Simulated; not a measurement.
**Be: from pressures at one cell to lattice constants**

```yaml
crystal:
  lattice:
    - [-1.25312, 1.25312, 1.25312]
    - [1.25312, -1.25312, 1.25312]
    - [1.25312, 1.25312, -1.25312]
  atoms:
    - { symbol: Be, position: [0.00000, 0.00000, 0.00000] }
```

Conventional cell: a = 2.506 Å, b = 2.506 Å, c = 2.506 Å, α = 90.00°, β = 90.00°, γ = 90.00°. Around Be (atom 1) lie 8 Be at 2.17 Å.

The cell is the one relaxed in the Materials Project (mp-20), not relaxed further here; entries there can be hypothetical.

All-electron LAPW, scalar-relativistic.

Settings: a Γ-centred 23×23×23 k mesh, Fermi–Dirac smearing of 0.03 eV, basis error target 0.25 meV/atom, no spin polarisation.

With PBE, a Birch–Murnaghan fit over five volumes gives V0 = 7.81 Å³/atom, B0 = 124.0 GPa and B0′ = 3.32. At the listed cell (7.87 Å³/atom) the functionals give these pressures:

| functional | P (GPa) |
| --- | --- |
| PBE | -0.90 |
| LDA | -6.65 |
| PBEsol | -2.07 |
| r²SCAN | -0.84 |

**Question.** Taking the stiffness at this cell, B = B0 + B0′P = 121.1 GPa, to hold for all functionals, estimate each one's zero-pressure volume for this shape.

**Answer.** Murnaghan's form from the cell, V0 = V (1 − B0′P/B)^(−1/B0′), gives LDA 7.48, PBEsol 7.74, r²SCAN 7.82 Å³/atom, against 7.81 for PBE; in length, LDA -1.4 %, PBEsol -0.3 %, r²SCAN 0.0 % from PBE. Each functional's own stiffness differs, by 20 to 30 % at times, and the shifts of volume are uncertain by as much.

Cost: 14 timed runs behind this took 4.7 to 6.4 s of wall time each (median 5 s), on one thread of Arm Neoverse V2 or Intel Xeon Platinum 8488C (Sapphire Rapids), where recorded. Some hosts were shared, so the times are rough. The program was a development build.
